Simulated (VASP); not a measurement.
Wanted: an ASE script for a VASP 6.6.1 run.

```
Task                   : density of states
Functional             : PBEsol
Dispersion             : D4
Potentials or basis    : VASP PAW PBE potentials, release 64 (Te, Mg)
Cutoff                 : 500 eV
k mesh                 : 6 × 6 × 6
Occupations            : fermi-dirac, width 0.05 eV
Spin                   : spin-orbit coupling, no magnetisation
Further INCAR settings : ALGO = Normal; EDIFF = 1.00e-06; NBANDS = 20
```

The structure of MgTe lies in MgTe.cif:

```cif
data_MgTe
_cell_length_a 5.94479044
_cell_length_b 5.94479044
_cell_length_c 5.94479044
_cell_angle_alpha 90.00000000
_cell_angle_beta 90.00000000
_cell_angle_gamma 90.00000000
_space_group_name_H-M_alt 'Fm-3m'
_space_group_name_Hall '-F 4 2 3'
_space_group_IT_number 225
loop_
_space_group_symop_operation_xyz
'x,y,z'
'-x,-y,-z'
'-y,x,z'
'y,-x,-z'
'-x,-y,z'
'x,y,-z'
'y,-x,z'
'-y,x,-z'
'x,-y,-z'
'-x,y,z'
'-y,-x,-z'
'y,x,z'
'-x,y,-z'
'x,-y,z'
'y,x,-z'
'-y,-x,z'
'z,x,y'
'-z,-x,-y'
'z,-y,x'
'-z,y,-x'
'z,-x,-y'
'-z,x,y'
'z,y,-x'
'-z,-y,x'
'-z,x,-y'
'z,-x,y'
'-z,-y,-x'
'z,y,x'
'-z,-x,y'
'z,x,-y'
'-z,y,x'
'z,-y,-x'
'y,z,x'
'-y,-z,-x'
'x,z,-y'
'-x,-z,y'
'-y,z,-x'
'y,-z,x'
'-x,z,y'
'x,-z,-y'
'-y,-z,x'
'y,z,-x'
'-x,-z,-y'
'x,z,y'
'y,-z,-x'
'-y,z,x'
'x,-z,y'
'-x,z,-y'
'x,y+1/2,z+1/2'
'-x,-y+1/2,-z+1/2'
'-y,x+1/2,z+1/2'
'y,-x+1/2,-z+1/2'
'-x,-y+1/2,z+1/2'
'x,y+1/2,-z+1/2'
'y,-x+1/2,z+1/2'
'-y,x+1/2,-z+1/2'
'x,-y+1/2,-z+1/2'
'-x,y+1/2,z+1/2'
'-y,-x+1/2,-z+1/2'
'y,x+1/2,z+1/2'
'-x,y+1/2,-z+1/2'
'x,-y+1/2,z+1/2'
'y,x+1/2,-z+1/2'
'-y,-x+1/2,z+1/2'
'z,x+1/2,y+1/2'
'-z,-x+1/2,-y+1/2'
'z,-y+1/2,x+1/2'
'-z,y+1/2,-x+1/2'
'z,-x+1/2,-y+1/2'
'-z,x+1/2,y+1/2'
'z,y+1/2,-x+1/2'
'-z,-y+1/2,x+1/2'
'-z,x+1/2,-y+1/2'
'z,-x+1/2,y+1/2'
'-z,-y+1/2,-x+1/2'
'z,y+1/2,x+1/2'
'-z,-x+1/2,y+1/2'
'z,x+1/2,-y+1/2'
'-z,y+1/2,x+1/2'
'z,-y+1/2,-x+1/2'
'y,z+1/2,x+1/2'
'-y,-z+1/2,-x+1/2'
'x,z+1/2,-y+1/2'
'-x,-z+1/2,y+1/2'
'-y,z+1/2,-x+1/2'
'y,-z+1/2,x+1/2'
'-x,z+1/2,y+1/2'
'x,-z+1/2,-y+1/2'
'-y,-z+1/2,x+1/2'
'y,z+1/2,-x+1/2'
'-x,-z+1/2,-y+1/2'
'x,z+1/2,y+1/2'
'y,-z+1/2,-x+1/2'
'-y,z+1/2,x+1/2'
'x,-z+1/2,y+1/2'
'-x,z+1/2,-y+1/2'
'x+1/2,y,z+1/2'
'-x+1/2,-y,-z+1/2'
'-y+1/2,x,z+1/2'
'y+1/2,-x,-z+1/2'
'-x+1/2,-y,z+1/2'
'x+1/2,y,-z+1/2'
'y+1/2,-x,z+1/2'
'-y+1/2,x,-z+1/2'
'x+1/2,-y,-z+1/2'
'-x+1/2,y,z+1/2'
'-y+1/2,-x,-z+1/2'
'y+1/2,x,z+1/2'
'-x+1/2,y,-z+1/2'
'x+1/2,-y,z+1/2'
'y+1/2,x,-z+1/2'
'-y+1/2,-x,z+1/2'
'z+1/2,x,y+1/2'
'-z+1/2,-x,-y+1/2'
'z+1/2,-y,x+1/2'
'-z+1/2,y,-x+1/2'
'z+1/2,-x,-y+1/2'
'-z+1/2,x,y+1/2'
'z+1/2,y,-x+1/2'
'-z+1/2,-y,x+1/2'
'-z+1/2,x,-y+1/2'
'z+1/2,-x,y+1/2'
'-z+1/2,-y,-x+1/2'
'z+1/2,y,x+1/2'
'-z+1/2,-x,y+1/2'
'z+1/2,x,-y+1/2'
'-z+1/2,y,x+1/2'
'z+1/2,-y,-x+1/2'
'y+1/2,z,x+1/2'
'-y+1/2,-z,-x+1/2'
'x+1/2,z,-y+1/2'
'-x+1/2,-z,y+1/2'
'-y+1/2,z,-x+1/2'
'y+1/2,-z,x+1/2'
'-x+1/2,z,y+1/2'
'x+1/2,-z,-y+1/2'
'-y+1/2,-z,x+1/2'
'y+1/2,z,-x+1/2'
'-x+1/2,-z,-y+1/2'
'x+1/2,z,y+1/2'
'y+1/2,-z,-x+1/2'
'-y+1/2,z,x+1/2'
'x+1/2,-z,y+1/2'
'-x+1/2,z,-y+1/2'
'x+1/2,y+1/2,z'
'-x+1/2,-y+1/2,-z'
'-y+1/2,x+1/2,z'
'y+1/2,-x+1/2,-z'
'-x+1/2,-y+1/2,z'
'x+1/2,y+1/2,-z'
'y+1/2,-x+1/2,z'
'-y+1/2,x+1/2,-z'
'x+1/2,-y+1/2,-z'
'-x+1/2,y+1/2,z'
'-y+1/2,-x+1/2,-z'
'y+1/2,x+1/2,z'
'-x+1/2,y+1/2,-z'
'x+1/2,-y+1/2,z'
'y+1/2,x+1/2,-z'
'-y+1/2,-x+1/2,z'
'z+1/2,x+1/2,y'
'-z+1/2,-x+1/2,-y'
'z+1/2,-y+1/2,x'
'-z+1/2,y+1/2,-x'
'z+1/2,-x+1/2,-y'
'-z+1/2,x+1/2,y'
'z+1/2,y+1/2,-x'
'-z+1/2,-y+1/2,x'
'-z+1/2,x+1/2,-y'
'z+1/2,-x+1/2,y'
'-z+1/2,-y+1/2,-x'
'z+1/2,y+1/2,x'
'-z+1/2,-x+1/2,y'
'z+1/2,x+1/2,-y'
'-z+1/2,y+1/2,x'
'z+1/2,-y+1/2,-x'
'y+1/2,z+1/2,x'
'-y+1/2,-z+1/2,-x'
'x+1/2,z+1/2,-y'
'-x+1/2,-z+1/2,y'
'-y+1/2,z+1/2,-x'
'y+1/2,-z+1/2,x'
'-x+1/2,z+1/2,y'
'x+1/2,-z+1/2,-y'
'-y+1/2,-z+1/2,x'
'y+1/2,z+1/2,-x'
'-x+1/2,-z+1/2,-y'
'x+1/2,z+1/2,y'
'y+1/2,-z+1/2,-x'
'-y+1/2,z+1/2,x'
'x+1/2,-z+1/2,y'
'-x+1/2,z+1/2,-y'
loop_
_atom_site_label
_atom_site_type_symbol
_atom_site_symmetry_multiplicity
_atom_site_Wyckoff_symbol
_atom_site_fract_x
_atom_site_fract_y
_atom_site_fract_z
_atom_site_occupancy
Te1 Te 4 b 0.5000000000 0.0000000000 0.0000000000 1
Mg1 Mg 4 a 0.0000000000 0.0000000000 0.0000000000 1
```

The cell comes from a database or a generator and needn't be the stable form of this composition.

These files were run (other wordings do the same):

run.py

```python
from ase.calculators.vasp import Vasp
from ase.dft.dos import DOS
from ase.io import read

atoms = read('MgTe.cif', primitive_cell=True, subtrans_included=False)
calc = Vasp(
    directory='calc',
    xc='pbesol',
    pp='PBE',
    setups='minimal',
    prec='Accurate',
    encut=500,
    ediff=1e-06,
    ismear=-1,
    sigma=0.05,
    lreal=False,
    lasph=True,
    nelm=80,
    algo='Normal',
    isif=2,
    lwave=False,
    lcharg=False,
    lorbit=10,
    lsorbit=True,
    gga_compat=False,
    ivdw=13,
    kpts=[6, 6, 6],
    gamma=True,
    nbands=20,
)
atoms.calc = calc

print('energy (eV):', atoms.get_potential_energy())
print('free energy (eV):', atoms.get_potential_energy(force_consistent=True))
print('forces (eV/A):')
print(atoms.get_forces())
print('stress (eV/A^3, Voigt):', atoms.get_stress())
print('Fermi level (eV):', calc.get_fermi_level())
dos = DOS(calc, width=0.1, window=(-10, 10), npts=301)
print('E - E_F (eV), DOS (1/eV)')
for e, g in zip(dos.get_energies(), dos.get_dos()):
    print(f'{e:8.3f} {g:10.4f}')
```

Potentials or basis: VASP PAW PBE potentials, release 64 (Te, Mg).

Command:

```bash
$ python run.py
```

Results of the run:

The pressure is -1.9 GPa. The valence electrons inside the program's atomic spheres are Te 3.48; Mg 0.28 and the dispersion energy per atom is -0.194 eV.

Caveat: the PAW data sets were made with another functional, which shifts forces and pressure a little.

Wall time 2.6 min on 1 thread of Intel(R) Xeon(R) Platinum 8375C CPU @ 2.90GHz (Ice Lake), with other jobs on the host, peak memory 0.32 GiB.
